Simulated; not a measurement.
A plane-wave DFT run (scalar-relativistic PAW potentials unless the input names others): input and command.

```yaml
crystal:
  lattice:
    - [3.2429610867, 0.0, 0.0]
    - [0.0, 3.2429610867, 0.0]
    - [0.0, 0.0, 25.8793593267]
  atoms:
    - { symbol: Zr, position: [0.5, 0.5, 0.3284470799] }
    - { symbol: "N", position: [0.0, 0.0, 0.3284470799] }
    - { symbol: Zr, position: [0.0, 0.0, 0.417055138] }
    - { symbol: "N", position: [0.5, 0.5, 0.417055138] }
    - { symbol: Zr, position: [0.5, 0.5, 0.5096413511] }
    - { symbol: "N", position: [0.0, 0.0, 0.5066820206] }
    - { symbol: Zr, position: [0.0, 0.0, 0.6102802773] }
    - { symbol: "N", position: [0.5, 0.5, 0.5899717634] }
    - { symbol: W, position: [0.0, 0.5, 0.7006726299], spin: 4.0 }
basis:
  ecutwfc: 500
kpoints:
  mp_grid: { grid: [9, 9, 1] }
hamiltonian:
  xc: r2scan
scf:
  occupations: { method: fermi_dirac, width: 0.001 }
  mixing: { algorithm: anderson, beta: 0.3, ndim: 4 }
output:
  forces: true
  eigenvalues: true
magnetization:
  spin_polarized: true
efield:
  axis: 3
  dipole_correction: true
  ramp_width: 0.04
```

```bash
dft run input.yaml --threads 2 --pin off --max-ram 5120MiB --backend cpu --events-out ev --progress --plain --runs-dir out
```

Abridged log:
```
Pseudopotentials: kind: paw
Pseudopotential: Zr, paw, valence charge 12, recommended cutoff 500 eV (meta_gga)
Pseudopotential: N, paw, valence charge 5, recommended cutoff 500 eV (meta_gga)
Pseudopotential: W, paw, valence charge 14, recommended cutoff 500 eV (meta_gga)
Functional definition: r2SCAN
Crystal: 9 atoms, lattice volume = 272.168 Å³
Basis set: ecut = 500 eV, 6859 PW (Γ), exchange–correlation on 96×96×768 points (64 copies of the dense FFT grid, shifted against one another)
Bands: 52, of which v1, the nominal top of the filled ones, is band 41 counted from 1 (40 counted from 0)
Symmetry: 4 space group operations
k-points: 25 of 81
Initial density: superposition of atomic densities (neutral atoms: chi_scale 0, normalization atom)
Starting moments: Σ|m| = 4 μB on 1 of 9 sites
Initial wavefunctions: pseudopotential atomic-orbital guess
Functional: x = r2scan, c = r2scan; τ floored in thin density (d = 2e-4 eV/Å³)
SCF iter   1: F=—  HF=-28734.490278 eV  |F-HF|=—  |Δ(HF+E_count)|=         —  Δρ=5.08e-2 (↑5.08e-2 ↓4.80e-2) dr2=6.38e1  dr2_τ=8.23e-1  dr2_m=1.80e-1  M=3.210 μB ∫|m|=3.463 μB  β_m=1.00  ethr=3.10e-3  p=0.000 e·Å  D=5.47e-7 V/Å  ΔV_dip= 0.00 eV  dr2_dipole=3.20e0  V_vac-E_F(+/−)=7.20/7.20 eV  ⟨swp⟩=9.8  Hψ=13039  notcnv=0  defer=1
Mixer restart at iter 1: flushing history
efield: sawtooth ramp at fractional position 0.9946 (placed from the atoms, in the widest stretch of the axis that holds none; the zero of the levels goes with the place), width 0.0400; the density the first Hamiltonian is built on has a dipole p = 0.000 e·Å; the dipole correction subtracts the counter field D = 5.47e-7 V/Å, which shifts the + side's vacuum level by  0.00 eV against the − side's; the planar-averaged density in the ramp window peaks in size at 1.0e-6 e/Å³
spin=Collinear: Resta preconditioning applied to the charge; magnetization (m = ρ↑ − ρ↓) channel mixes plain (no charge-response kernel on spin).
SCF iter   2: F=—  HF=-28729.050825 eV  |F-HF|=—  |Δ(HF+E_count)|=    5.44e0  Δρ=2.84e-2 (↑2.45e-2 ↓2.84e-2) dr2=1.94e2  dr2_τ=3.74e-1  dr2_m=8.69e-2  M=2.543 μB ∫|m|=2.979 μB  β_m=1.00  ethr=3.10e-3  p=0.279 e·Å  D=1.85e-1 V/Å  ΔV_dip=-4.80 eV  dr2_dipole=1.22e2  V_vac-E_F(+/−)=2.17/6.96 eV  ⟨swp⟩=7.6  Hψ=8129  notcnv=0  defer=275  κ⁻¹=1.0e0(r=1)
SCF iter   3: F=—  HF=-28727.923536 eV  |F-HF|=—  |Δ(HF+E_count)|=    1.13e0  Δρ=2.40e-2 (↑2.24e-2 ↓2.40e-2) dr2=1.85e2  dr2_τ=2.58e-1  dr2_m=7.78e-2  M=3.590 μB ∫|m|=3.659 μB  β_m=1.00  ethr=3.10e-3  p=-0.196 e·Å  D=-1.30e-1 V/Å  ΔV_dip=3.36 eV  dr2_dipole=1.15e2  V_vac-E_F(+/−)=6.56/3.19 eV  ⟨swp⟩=5.0  Hψ=5076  notcnv=0  defer=248  κ⁻¹=5.0e-2(r=2)
SCF iter   4: F=—  HF=-28725.405581 eV  |F-HF|=—  |Δ(HF+E_count)|=    2.52e0  Δρ=1.34e-2 (↑1.30e-2 ↓1.34e-2) dr2=1.17e1  dr2_τ=5.44e-2  dr2_m=1.17e-2  M=2.933 μB ∫|m|=3.328 μB  β_m=1.00  ethr=3.10e-3  p=0.025 e·Å  D=1.69e-2 V/Å  ΔV_dip=-0.44 eV  dr2_dipole=4.34e0  V_vac-E_F(+/−)=5.11/5.54 eV  ⟨swp⟩=4.9  Hψ=4692  notcnv=0  defer=246  κ⁻¹=3.9e-2(r=3)
SCF iter   5: F=—  HF=-28724.993971 eV  |F-HF|=—  |Δ(HF+E_count)|=   4.12e-1  Δρ=1.00e-2 (↑9.30e-3 ↓1.00e-2) dr2=3.58e0  dr2_τ=9.53e-3  dr2_m=7.67e-3  M=2.816 μB ∫|m|=3.283 μB  β_m=1.00  ethr=3.10e-3  p=-0.027 e·Å  D=-1.81e-2 V/Å  ΔV_dip=0.47 eV  dr2_dipole=2.08e0  V_vac-E_F(+/−)=4.50/4.03 eV  ⟨swp⟩=3.3  Hψ=4224  notcnv=0  defer=231  κ⁻¹=4.0e-3(r=3)
SCF iter   6: F=—  HF=-28724.973313 eV  |F-HF|=—  |Δ(HF+E_count)|=   2.07e-2  Δρ=6.43e-3 (↑6.31e-3 ↓6.43e-3) dr2=5.80e-1  dr2_τ=3.87e-3  dr2_m=3.76e-3  M=2.741 μB ∫|m|=3.204 μB  β_m=1.00  ethr=3.10e-3  p=-0.081 e·Å  D=-5.40e-2 V/Å  ΔV_dip=1.40 eV  dr2_dipole=2.05e-1  V_vac-E_F(+/−)=4.38/2.99 eV  ⟨swp⟩=2.6  Hψ=2984  notcnv=0  defer=233  κ⁻¹=6.1e-4(r=3)
SCF iter   7: F=—  HF=-28725.414160 eV  |F-HF|=—  |Δ(HF+E_count)|=         —  Δρ=7.75e-3 (↑7.75e-3 ↓6.49e-3) dr2=2.92e-1  dr2_τ=1.27e-2  dr2_m=8.80e-2  M=2.023 μB ∫|m|=2.447 μB  β_m=1.00  ethr=7.07e-4  p=-0.128 e·Å  D=-8.48e-2 V/Å  ΔV_dip=2.20 eV  dr2_dipole=9.04e-2  V_vac-E_F(+/−)=4.26/2.06 eV  ⟨swp⟩=4.4  Hψ=4379  notcnv=0  defer=223  κ⁻¹=6.1e-4(r=3)
SCF iter   8: F=—  HF=-28725.276958 eV  |F-HF|=—  |Δ(HF+E_count)|=   1.37e-1  Δρ=1.92e-3 (↑1.66e-3 ↓1.92e-3) dr2=7.64e-2  dr2_τ=7.04e-4  dr2_m=4.13e-3  M=1.968 μB ∫|m|=2.316 μB  β_m=1.00  ethr=6.10e-5  p=-0.129 e·Å  D=-8.56e-2 V/Å  ΔV_dip=2.22 eV  dr2_dipole=2.35e-2  V_vac-E_F(+/−)=4.23/2.02 eV  ⟨swp⟩=5.4  Hψ=6216  notcnv=0  defer=227  κ⁻¹=6.1e-4(r=3)
   ...
SCF iter  21: F=—  HF=-28725.308803 eV  |F-HF|=—  |Δ(HF+E_count)|=   1.03e-5  Δρ=2.35e-5 (↑2.35e-5 ↓2.33e-5) dr2=4.31e-6  dr2_τ=4.64e-8  dr2_m=3.97e-7  M=1.802 μB ∫|m|=2.010 μB  β_m=1.00  ethr=7.19e-9  p=-0.106 e·Å  D=-7.04e-2 V/Å  ΔV_dip=1.82 eV  dr2_dipole=8.37e-7  V_vac-E_F(+/−)=4.18/2.36 eV  ⟨swp⟩=2.0  Hψ=4407  notcnv=0  defer=234  κ⁻¹=2.0e-1(r=3)
SCF iter  22: F=—  HF=-28725.308791 eV  |F-HF|=—  |Δ(HF+E_count)|=   1.24e-5  Δρ=1.51e-5 (↑1.51e-5 ↓1.27e-5) dr2=1.53e-6  dr2_τ=1.51e-8  dr2_m=4.67e-8  M=1.802 μB ∫|m|=2.012 μB  β_m=1.00  ethr=5.25e-9  p=-0.106 e·Å  D=-7.03e-2 V/Å  ΔV_dip=1.82 eV  dr2_dipole=4.46e-7  V_vac-E_F(+/−)=4.18/2.36 eV  ⟨swp⟩=3.1  Hψ=5252  notcnv=0  defer=234  κ⁻¹=3.5e-2(r=3)
SCF iter  23: F=—  HF=-28725.308785 eV  |F-HF|=—  |Δ(HF+E_count)|=   5.48e-6  Δρ=1.15e-5 (↑1.15e-5 ↓8.11e-6) dr2=6.54e-7  dr2_τ=1.11e-8  dr2_m=9.41e-8  M=1.802 μB ∫|m|=2.012 μB  β_m=1.00  ethr=1.86e-9  p=-0.106 e·Å  D=-7.03e-2 V/Å  ΔV_dip=1.82 eV  dr2_dipole=2.08e-7  V_vac-E_F(+/−)=4.18/2.36 eV  ⟨swp⟩=2.0  Hψ=4372  notcnv=0  defer=234  κ⁻¹=2.9e-2(r=3)
SCF iter  24: F=—  HF=-28725.308785 eV  |F-HF|=—  |Δ(HF+E_count)|=   4.95e-7  Δρ=8.21e-6 (↑8.21e-6 ↓5.91e-6) dr2=2.39e-7  dr2_τ=7.74e-9  dr2_m=8.35e-8  M=1.802 μB ∫|m|=2.011 μB  β_m=1.00  ethr=7.98e-10  p=-0.106 e·Å  D=-7.03e-2 V/Å  ΔV_dip=1.82 eV  dr2_dipole=2.72e-8  V_vac-E_F(+/−)=4.18/2.36 eV  ⟨swp⟩=2.2  Hψ=4656  notcnv=0  defer=234  κ⁻¹=2.9e-2(r=3)
SCF iter  25: F=—  HF=-28725.308785 eV  |F-HF|=—  |Δ(HF+E_count)|=   4.51e-7  Δρ=5.40e-6 (↑5.40e-6 ↓5.34e-6) dr2=1.04e-7  dr2_τ=4.52e-9  dr2_m=5.99e-8  M=1.802 μB ∫|m|=2.011 μB  β_m=1.00  ethr=2.91e-10  p=-0.106 e·Å  D=-7.03e-2 V/Å  ΔV_dip=1.82 eV  dr2_dipole=5.19e-8  V_vac-E_F(+/−)=4.18/2.36 eV  ⟨swp⟩=3.0  Hψ=4778  notcnv=0  defer=234  κ⁻¹=2.3e-2(r=3)
SCF iter  26: F=—  HF=-28725.308786 eV  |F-HF|=—  |Δ(HF+E_count)|=   3.75e-7  Δρ=2.93e-6 (↑2.38e-6 ↓2.93e-6) dr2=4.47e-7  dr2_τ=9.29e-10  dr2_m=6.01e-9  M=1.802 μB ∫|m|=2.010 μB  β_m=1.00  ethr=1.27e-10  p=-0.106 e·Å  D=-7.03e-2 V/Å  ΔV_dip=1.82 eV  dr2_dipole=3.04e-7  V_vac-E_F(+/−)=4.18/2.36 eV  ⟨swp⟩=3.6  Hψ=5803  notcnv=0  defer=234  κ⁻¹=1.6e-2(r=3)
SCF iter  27: F=-28725.308786 eV  HF=-28725.308785 eV  |F-HF|=5.85e-8  |Δ(HF+E_count)|=   1.63e-8  Δρ=2.67e-6 (↑2.18e-6 ↓2.67e-6) dr2=2.90e-8  dr2_τ=6.49e-10  dr2_m=9.07e-9  M=1.802 μB ∫|m|=2.011 μB  β_m=1.00  ethr=1.22e-10  p=-0.106 e·Å  D=-7.03e-2 V/Å  ΔV_dip=1.82 eV  dr2_dipole=7.39e-9  V_vac-E_F(+/−)=4.18/2.36 eV  ⟨swp⟩=22.1  Hψ=15573  notcnv=0  κ⁻¹=5.0e-2(r=3)
SCF iter  28: F=-28725.308786 eV  HF=-28725.308786 eV  |F-HF|=4.61e-8  |Δ(HF+E_count)|=   1.03e-7  Δρ=1.60e-6 (↑1.60e-6 ↓1.57e-6) dr2=1.96e-8  dr2_τ=1.67e-10  dr2_m=9.84e-10  M=1.802 μB ∫|m|=2.010 μB  ethr=3.53e-11  p=-0.106 e·Å  D=-7.03e-2 V/Å  ΔV_dip=1.82 eV  dr2_dipole=3.00e-9  V_vac-E_F(+/−)=4.18/2.36 eV  ⟨swp⟩=3.5  Hψ=11028  notcnv=0
SCF 1 converged in 28 iterations: F = -28725.308786 eV  dr2 = 1.96e-8
this state was not tested for a lower state beside it, because the mixer in use, unlike msr1, does not test its closes by its own steps (another_mixer; see scf.mixing.algorithm and scf.lower_state_search)
SCF converged after 28 iterations
Magnetization: 1.8025 μB (41.9012 up, 40.0988 down)
Absolute magnetization: 2.0121 μB (∫|ρ↑−ρ↓|, with the PAW one-centre terms)
Spin contamination: 0.0680 ħ² per cell (⟨S²⟩ above its minimum at these occupations)
Per-site moments (μB) at R_I (Å): [(0.03175837, 0.94591190), (-0.00297183, 0.94591190), (0.01972912, 0.94591190), (-0.00137963, 0.94591190), (0.00971085, 0.85754608), (-0.00450078, 0.94643930), (-0.02673560, 0.97043844), (0.05319047, 0.85754608), (1.14962649, 1.17410469)]
Free energy (F): -28725.308786 eV
Harris-Foulkes:  -28725.308786 eV  (|F-HF|=4.61e-8)
Internal energy: -28725.308769 eV  (E = F + TS)
E sigma→0 (E₀):  -28725.308777 eV
Entropy (-TS):   -0.000017 eV (-0.002 meV/atom)
Fermi energy:    5.708894 eV
Dipole field:    D = -0.070332 V/Å  (p = -0.105786 e·Å, saw-weighted, corrected)
Work function:   Φ+ = 4.1773 eV   Φ− = 2.3571 eV
Levels:          The Fermi level and band energies are counted from a zero that moves with the ramp; work functions are not
--- Forces (eV/Å), atoms counted from 1 ---
  atom   1  Zr     0.00000000     0.00000000     1.55656418
  atom   2  N      0.00000000     0.00000000    -0.76153733
  atom   3  Zr     0.00000000     0.00000000    -0.37884885
  atom   4  N      0.00000000     0.00000000    -0.40429486
  atom   5  Zr     0.00000000     0.00000000    -0.00552966
  atom   6  N      0.00000000     0.00000000    -0.00159534
  atom   7  Zr     0.00000000     0.00000000    -0.02458897
  atom   8  N      0.00000000     0.00000000    -0.00095118
  atom   9  W      0.00000000     0.00000000     0.02073240
```

Apart from outputs, empty bands and the relaxation, which only the reference makes, the input differs from a reference run on usual settings in scf.mixing.algorithm: not typed → "anderson"; scf.mixing.beta: not typed → 0.3; scf.mixing.ndim: not typed → 4; scf.occupations.method: "gaussian" → "fermi_dirac"; scf.occupations.width: 0.1 → 0.001. The reference, at the same geometry, ended its own course with largest force 1.602 eV/Å (on an atom or along a direction that it held fixed), no gap on the mesh. This run converged in 28 SCF iterations with an energy at zero smearing 0.07 meV/atom below the reference's, largest force 1.557 eV/Å, no gap on the mesh. Its k mesh, for so narrow a smearing in a metal, is looser than usual, and the result moved.

The run took 3.7 min on 2 threads of Arm Neoverse V2 (shared host), peak memory 1.2 GiB.